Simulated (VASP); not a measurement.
## CaO2: equation of state with PBE

The system is CaO2.

```xyz
3
Lattice="-1.6401 1.6401 3.3576 1.6401 -1.6401 3.3576 1.6401 1.6401 -3.3576" Properties=species:S:1:pos:R:3 pbc="T T T"
Ca    0.0000    0.0000    3.3576
O     0.0000    0.0000    0.7524
O     0.0000    0.0000    5.9627
```

The cell comes from a database or a generator and needn't be the stable form of this composition.

```
Program                : VASP 6.6.1
Task                   : equation of state
Functional             : PBE
Potentials or basis    : VASP PAW PBE potentials, release 64 (Ca_sv, O)
Cutoff                 : 520 eV
k mesh                 : 11 × 11 × 11
Occupations            : fermi-dirac, width 0.05 eV
Spin                   : no spin polarisation
Further INCAR settings : ALGO = Normal; EDIFF = 1e-07; NBANDS = 18
```

The equilibrium volume is 12.45 Å³/atom, the bulk modulus at fixed shape and positions is 102 GPa and the pressure derivative of the bulk modulus is 4.3.

Energy against volume, from the lowest point:
```
volume (Å³/atom)  energy (meV/atom)
          11.320              38.62
          11.561              23.02
          11.802              11.77
          12.042               4.42
          12.283               0.61
          12.524               0.00
          12.765               2.25
```

All runs of the series together: 9.4 min on 1 thread of Intel(R) Xeon(R) Platinum 8488C (Sapphire Rapids), on a shared host.

Caveat: the cell was scaled at fixed shape and fractional positions, which overstates the stiffness of a crystal with free parameters, most of all of layers and chains.
